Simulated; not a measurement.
MoSe2, DFT, PBEsol, all-electron PAW with datasets made for the crystal, scalar-relativistic, run on 1 thread of Arm Neoverse V1 on a shared host.

The cell comes from COD entry 1528933, which wasn't checked; take it as a given geometry.

Command: `dft run input.yaml --threads 1 --pin off --max-ram 4096MiB --backend cpu --events-out ev --progress --plain --runs-dir out`

```yaml
crystal:
  lattice:
    - [1.6460009463, 0.9503190894, 6.464]
    - [-1.6460009463, 0.9503190894, 6.464]
    - [0.0, -1.9006381789, 6.464]
  atoms:
    - { symbol: Mo, position: [0.6667, 0.6667, 0.6667] }
    - { symbol: Se, position: [0.2503666667, 0.2503666667, 0.2503666667] }
    - { symbol: Se, position: [0.4167, 0.4167, 0.4167] }
kpoints:
  mp_grid: { grid: [14, 14, 14] }
  band_path:
    path:
      - [0.0, 0.0, 0.0]
      - [-0.5, -0.5, -0.5]
      - [-0.5, -0.1810760353, -0.8189239647]
      - [-0.1810760353, 0.1810760353, -0.5]
      - [0.0, 0.0, -0.5]
      - [0.0, 0.0, 0.0]
      - [0.0, 0.3405380176, -0.3405380177]
      - [-0.3405380177, 0.0, -0.6594619824]
      - [-0.5, 0.0, -0.5]
    npoints: 8
scf:
  occupations: { method: fermi_dirac, width: 0.08 }
hamiltonian:
  xc: pbesol
  pseudopotentials: { kind: all_electron, datasets: crystal }
output:
  forces: true
  stress: true
  eigenvalues: true
  efg: { contact_densities: true }
```

**Question.** How large is the problem that the program sets up?

**Answer.** 288 irreducible k-points, 733 plane waves at Γ, 15 bands.

**Question.** About how long does it take, and how much memory does it use?

**Answer.** 2.1 min of wall time for 12 SCF iterations, with a peak of 1.4 GiB. Times on shared machines scatter by tens of per cent.

**Question.** And the same cell and mesh by full-potential LAPW, asked for forces, stress, eigenvalues, populations, dos and the same band path, on the same hardware?

**Answer.** 11 min, peak memory 1.6 GiB.

**Question.** And the same cell and mesh by frozen-core PAW, asked for forces, stress, eigenvalues, efg, populations, bader, dos, write_density, write_potential, elf and the same band path, on the same hardware?

**Answer.** 2.1 min, peak memory 0.7 GiB.
